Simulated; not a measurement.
# ZnNi under compression and expansion

```
Zn Ni
1.0
     2.90830    0.00000    0.00000
     0.00000    2.90830    0.00000
     0.00000    0.00000    2.90830
Zn Ni
1 1
Direct
  0.50000 0.50000 0.50000
  0.00000 0.00000 0.00000
```

The cell comes from COD entry 1523806, which wasn't checked; take it as a given geometry. It is an old determination, and later ones may differ.

Levels of theory: DFT, PBE, all-electron LAPW, scalar-relativistic; DFT, PBE, PAW with the program's default frozen-core files, scalar-relativistic.

For LAPW: a Γ-centred 13×13×13 k mesh, Fermi–Dirac smearing of 0.08 eV, basis error target 0.25 meV/atom, spin-polarised from start moments Ni2 1.5 μB (the moments died away, and the run ended non-magnetic). PAW takes a cutoff of 420 eV at this cell. The runs share mesh, smearing and spin set-up. Plane-wave (PAW) pressures include the program's estimate of the Pulay term.

The cell above is scaled evenly, with fractional coordinates and shape held.

```
V/V(cell)  V (Å³/atom)  P, LAPW (GPa)  P, PAW (GPa)  free energy over the lowest listed, PAW (meV/atom)
   0.9500       11.685           5.35          5.35                                                 6.1
   0.9750       11.992           1.13          1.13                                                 0.0
   1.0000       12.300          -2.51         -2.50                                                 1.4
   1.0250       12.607          -5.64         -5.63                                                 9.3
   1.0500       12.914              ?             ?                                                   ?
```

Question: Fill in the row V/V(cell) = 1.0500.

Answer: P, LAPW (GPa) = -8.33, P, PAW (GPa) = -8.33, free energy over the lowest listed, PAW (meV/atom) = 22.7.

Question: What do Birch–Murnaghan fits to the pressures give?

Answer: LAPW: V0 = 12.08 Å³/atom, B0 = 147 GPa, B0′ = 4.9; PAW: V0 = 12.08 Å³/atom, B0 = 147 GPa, B0′ = 4.9.

PAW's V0 lies 0.00 % from the all-electron value and its B0 -0.1 %. Symmetry fixes shape and coordinates here, so this is the relaxed modulus.

Run times: 10 timed runs behind this (inputs of 2 atoms) took 7.7 to 78 s of wall time each (median 39 s), on one thread (processor not recorded). The program was a development build.
